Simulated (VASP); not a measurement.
# HgO (strained database structure): a PBE single-point calculation in VASP

INCAR

```
LASPH = .TRUE.
NSW = 0
ENCUT = 520
NBANDS = 36
IBRION = -1
ISIF = 2
SIGMA = 0.02
GGA = PE
LREAL = .FALSE.
LWAVE = .FALSE.
ISMEAR = -1
NELM = 120
EDIFF = 1E-7
PREC = Accurate
LCHARG = .FALSE.
```

KPOINTS

```
KPOINTS created by Atomic Simulation Environment
0
Gamma
12 12 4
0 0 0
```

KPOINTS_OPT

```
special points
9
Reciprocal
0.0000000000 0.0000000000 0.0000000000 1
0.5000000000 0.0000000000 0.0000000000 1
0.3333333333 0.3333333333 0.0000000000 1
0.0000000000 0.0000000000 0.5000000000 1
0.5000000000 0.0000000000 0.5000000000 1
0.3333333333 0.3333333333 0.5000000000 1
0.0000000000 0.0000000000 0.1000000000 1
0.0000000000 0.2031250000 -0.3906250000 1
-0.0729170000 0.0156250000 -0.0052080000 1
```

POSCAR

```
Hg O
 1.0000000000000000
     3.5669566608783403    0.0000000000288675    0.0000000000000000
    -1.7834783304641701    3.0890750825043241    0.0000000000000000
     0.0000000000000000    0.0000000000000000    8.6923008087000007
 Hg  O
   3   3
Cartesian
  1.3469019488254554  2.3329026082228279  0.0000000000000000
  0.8731527631896691  0.0000000000070665  5.7948672058000010
 -0.4365763816009542  0.7561724743032983  2.8974336029000010
  0.8302322053012094  1.4380043616885265  4.3461504043500012
  1.9064922502526458  0.0000000000154293  1.4487168014500003
 -0.9532461251396853  1.6510707208292363  7.2435840072500017
```

VASP ran with the recommended PBE PAW datasets (54 valence electrons in the cell).

Command

```
mpirun -np 1 vasp_std
```

From OUTCAR

```
k-points           NKPTS =     69   k-points in BZ     NKDIM =     69   number of bands    NBANDS=     36

   NELECT =      54.0000    total number of electrons

   dimension x,y,z NGX =    28 NGY =   28 NGZ =   70
   dimension x,y,z NGXF=    56 NGYF=   56 NGZF=  140

  energy-cutoff  :      520.00
  volume of cell :       95.78
      direct lattice vectors                 reciprocal lattice vectors
     3.566956661  0.000000000  0.000000000     0.280351037  0.161860747  0.000000000
    -1.783478330  3.089075083  0.000000000    -0.000000000  0.323721494  0.000000000
     0.000000000  0.000000000  8.692300809     0.000000000  0.000000000  0.115044339

 k-points in reciprocal lattice and weights: KPOINTS created by Atomic Simulation Env
   0.00000000  0.00000000  0.00000000       0.002
   0.08333333  0.00000000  0.00000000       0.010
   0.16666667  0.00000000  0.00000000       0.010
   0.25000000  0.00000000  0.00000000       0.010
   0.33333333  0.00000000  0.00000000       0.010
   0.41666667  0.00000000  0.00000000       0.010
   0.50000000  0.00000000  0.00000000       0.005
   0.08333333  0.08333333  0.00000000       0.010
   ...

 E-fermi :   1.7985

 k-point     1 :       0.0000    0.0000    0.0000
  band No.  band energies     occupation
      1     -16.5588      2.00000
      2     -15.8682      2.00000
      3     -15.8682      2.00000
      4      -5.7759      2.00000
      5      -5.7759      2.00000
      6      -5.2707      2.00000
      7      -5.1516      2.00000
      8      -5.1516      2.00000
      9      -4.6425      2.00000
     10      -4.3459      2.00000
     11      -4.1685      2.00000
     12      -4.1685      2.00000
     13      -3.9513      2.00000
     14      -3.9513      2.00000
     15      -3.7804      2.00000
     16      -3.7804      2.00000
     17      -3.7489      2.00000
     18      -3.5404      2.00000
     19      -2.2234      2.00000
     20      -2.2234      2.00000
     21      -0.9673      2.00000
     22      -0.7803      2.00000
     23      -0.4122      2.00000
     24      -0.4122      2.00000
     25       0.8065      2.00000
     26       1.1373      2.00000
     27       1.1373      2.00000
     28       2.6133      0.00000
     29       4.7534      0.00000
     30       4.7534      0.00000
     31       8.5125      0.00000
     32       8.5125      0.00000
     33      12.0021      0.00000
     34      13.1846      0.00000
     35      13.1846      0.00000
     36      13.8354      0.00000

 k-point     2 :       0.0833    0.0000    0.0000
  band No.  band energies     occupation
      1     -16.5368      2.00000
      2     -15.8655      2.00000
      3     -15.8598      2.00000
      4      -5.7939      2.00000
      5      -5.7699      2.00000
      6      -5.2424      2.00000
      7      -5.1235      2.00000
      8      -5.0793      2.00000
      9      -4.6356      2.00000
     10      -4.3430      2.00000
     11      -4.1778      2.00000
     12      -4.1352      2.00000
     13      -3.9686      2.00000
     14      -3.9558      2.00000
     15      -3.8075      2.00000
     16      -3.7902      2.00000
     17      -3.7325      2.00000
     18      -3.5417      2.00000
     19      -2.2266      2.00000
     20      -2.1964      2.00000
     21      -1.1930      2.00000
     22      -0.9376      2.00000
     23      -0.3964      2.00000
     24      -0.0157      2.00000
     25       0.7591      2.00000
     26       1.0482      2.00000
     27       1.0913      2.00000
     28       2.6085      0.00000
     29       4.9030      0.00000
     30       4.9257      0.00000
     31       8.4967      0.00000
     32       8.5503      0.00000
     33      11.5545      0.00000
     34      12.6667      0.00000
     35      12.8650      0.00000
     36      13.2115      0.00000

 k-point     3 :       0.1667    0.0000    0.0000
  band No.  band energies     occupation
      1     -16.4766      2.00000
      2     -15.8575      2.00000
      3     -15.8362      2.00000
      4      -5.8193      2.00000
      5      -5.7529      2.00000
      6      -5.2003      2.00000
      7      -5.0363      2.00000
      8      -4.9279      2.00000
      9      -4.6374      2.00000
     10      -4.3591      2.00000
     11      -4.1887      2.00000
     12      -4.0484      2.00000
     13      -3.9886      2.00000
     14      -3.9464      2.00000
     15      -3.8507      2.00000
     16      -3.7797      2.00000
     17      -3.7009      2.00000
     18      -3.5488      2.00000
     19      -2.2519      2.00000
     20      -2.1201      2.00000
     21      -1.5577      2.00000
     22      -0.8763      2.00000
     23      -0.3772      2.00000
     24       0.1503      2.00000
     25       0.5956      2.00000
     26       0.9085      2.00000
     27       1.0941      2.00000
     28       2.7640      0.00000
     29       5.2062      0.00000
     30       5.2954      0.00000
     31       8.4497      0.00000
     32       8.6529      0.00000
     33      10.3926      0.00000
     34      11.5011      0.00000
     35      11.9373      0.00000
     36      12.7344      0.00000

 k-point     4 :       0.2500    0.0000    0.0000
  band No.  band energies     occupation
      1     -16.3948      2.00000
      2     -15.8451      2.00000
      3     -15.8032      2.00000
      4      -5.8292      2.00000
      5      -5.7333      2.00000
      6      -5.1763      2.00000
      7      -4.9764      2.00000
      8      -4.8296      2.00000
      9      -4.6874      2.00000
     10      -4.3846      2.00000
     11      -4.1532      2.00000
     12      -3.9881      2.00000
     13      -3.9219      2.00000
     14      -3.8839      2.00000
     15      -3.8087      2.00000
     16      -3.7207      2.00000
     17      -3.6495      2.00000
     18      -3.5573      2.00000
     19      -2.2978      2.00000
     20      -2.0256      2.00000
     21      -1.6788      2.00000
     22      -0.7960      2.00000
     23      -0.4380      2.00000
     24      -0.1284      2.00000
     25       0.4284      2.00000
     26       0.8429      2.00000
     27       1.1329      2.00000
     28       3.2472      0.00000
     29       5.4004      0.00000
     30       5.6207      0.00000
     31       8.2294      0.00000
     32       8.6107      0.00000
     33       9.4126      0.00000
     34      10.4424      0.00000
     35      10.7518      0.00000
     36      12.6057      0.00000

 k-point     5 :       0.3333    0.0000    0.0000
  band No.  band energies     occupation
      1     -16.3147      2.00000
      2     -15.8299      2.00000
      3     -15.7694      2.00000
      4      -5.8251      2.00000
      5      -5.7194      2.00000
      6      -5.1877      2.00000
      7      -5.0415      2.00000
      8      -4.8610      2.00000
      9      -4.7749      2.00000
     10      -4.3836      2.00000
     11      -3.9704      2.00000
     12      -3.9380      2.00000
     13      -3.8303      2.00000
     14      -3.7575      2.00000
     15      -3.6664      2.00000
     16      -3.6237      2.00000
     17      -3.5772      2.00000
     18      -3.5397      2.00000
     19      -2.2690      2.00000
     20      -2.0223      2.00000
     21      -1.6460      2.00000
     22      -0.8713      2.00000
     23      -0.5834      2.00000
     24      -0.3645      2.00000
     25       0.4099      2.00000
     26       0.8387      2.00000
     27       1.0591      2.00000
     28       3.9002      0.00000
     29       5.3211      0.00000
     30       5.7975      0.00000
     31       7.4190      0.00000
     32       8.2336      0.00000
     33       8.8485      0.00000
     34       9.8306      0.00000
     35      10.4029      0.00000
     36      12.4458      0.00000

 ...

  Total        4.4273610      4.4273610      5.7530288     -0.0000000      0.0000000     -0.0000000
  in kB       74.0618352     74.0618352     96.2378892     -0.0000000      0.0000000     -0.0000000
  external PRESSURE =      81.4538532 kB  Pullay stress =       0.0000000 kB

 POSITION                                       TOTAL-FORCE (eV/Angst)
 -----------------------------------------------------------------------------------
      1.34690      2.33290      0.00000        -0.023439     -0.040598      0.000000
      0.87315      0.00000      5.79487         0.046879      0.000000      0.000000
     -0.43658      0.75617      2.89743        -0.023439      0.040598     -0.000000
      0.83023      1.43800      4.34615         0.217400      0.376548      0.000000
      1.90649      0.00000      1.44872        -0.434800     -0.000000      0.000000
     -0.95325      1.65107      7.24358         0.217400     -0.376548     -0.000000
 -----------------------------------------------------------------------------------
    total drift:                               -0.000010     -0.000018     -0.000000

  FREE ENERGIE OF THE ION-ELECTRON SYSTEM (eV)
  ---------------------------------------------------
  free  energy   TOTEN  =       -16.8674985370 eV

  energy  without entropy=      -16.8674985370  energy(sigma->0) =      -16.86749854
```

The gap between bands v and c is 1.29 eV, the least direct gap is 1.44 eV and the pressure is 8.1 GPa. The largest force is 0.43 eV/Å.

Band v is the last that the valence electrons fill when counted band by band, and c is the next.

The run took about 4.1 min on one core of a shared host (Intel Xeon Platinum 8488C) and held 0.43 GiB at most.
